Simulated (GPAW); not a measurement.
HgSe: electron localisation function with PBE+D3(BJ)

The system is HgSe.

```
Hg Se
1.0
    -0.01652    3.05753    3.07175
     3.04335    0.02593    3.02930
     3.04664    3.01838    0.02263
Hg Se
1 1
Direct
  0.00000 0.00000 0.00000
  0.75000 0.75000 0.75000
```

The cell isn't the ideal one: cell strained at random at fixed volume.

* Program: GPAW 26.7.0
* Task: electron localisation function
* Functional: PBE
* Dispersion: D3(BJ)
* Potentials or basis: GPAW PAW data sets (gpaw-data 1.2.1)
* Cutoff: 600 eV
* Basis: pw
* k mesh: 8 × 8 × 8
* Occupations: improved-tetrahedron-method
* Spin: no spin polarisation
* Maxiter: 150

```
Pressure                   : 2.9 GPa
Largest force              : 0.162 eV/Å
Band gap on the k mesh     : 0.05 eV, direct
Dispersion energy per atom : -0.336 eV
```

Forces on the atoms (eV/Å):
```
Hg  -0.154  0.043  0.026
Se   0.154 -0.043 -0.026
```

Stress tensor (GPa, compression positive):
```
 2.90  0.21  0.32
 0.21  2.97 -1.09
 0.32 -1.09  2.93
```

Levels at points of the mesh, in eV from the valence-band top:
```tsv
k point	band 10	band 11	band 12	band 13	band 14
(0.00, 0.00, 0.00)	-0.82	-0.02	0.00	0.05	5.37
(0.00, 0.00, 0.50)	-5.47	-1.02	-1.00	1.18	6.20
(0.00, 0.50, 0.00)	-5.47	-1.03	-1.00	1.17	6.18
(0.00, 0.50, 0.50)	-5.07	-2.38	-2.19	2.84	3.11
(0.50, 0.00, 0.00)	-5.45	-0.94	-0.89	1.28	6.28
(0.50, 0.00, 0.50)	-5.02	-2.35	-2.29	2.84	3.00
(0.50, 0.50, 0.00)	-5.05	-2.33	-2.28	2.88	3.01
(0.50, 0.50, 0.50)	-5.46	-0.98	-0.93	1.24	6.21
```

Run time: 2.5 min on 1 thread of Arm Neoverse V1, on a shared host, peak memory 0.4 GiB.

Caveat: spin-orbit coupling is left out, which moves the levels of the heavy elements.
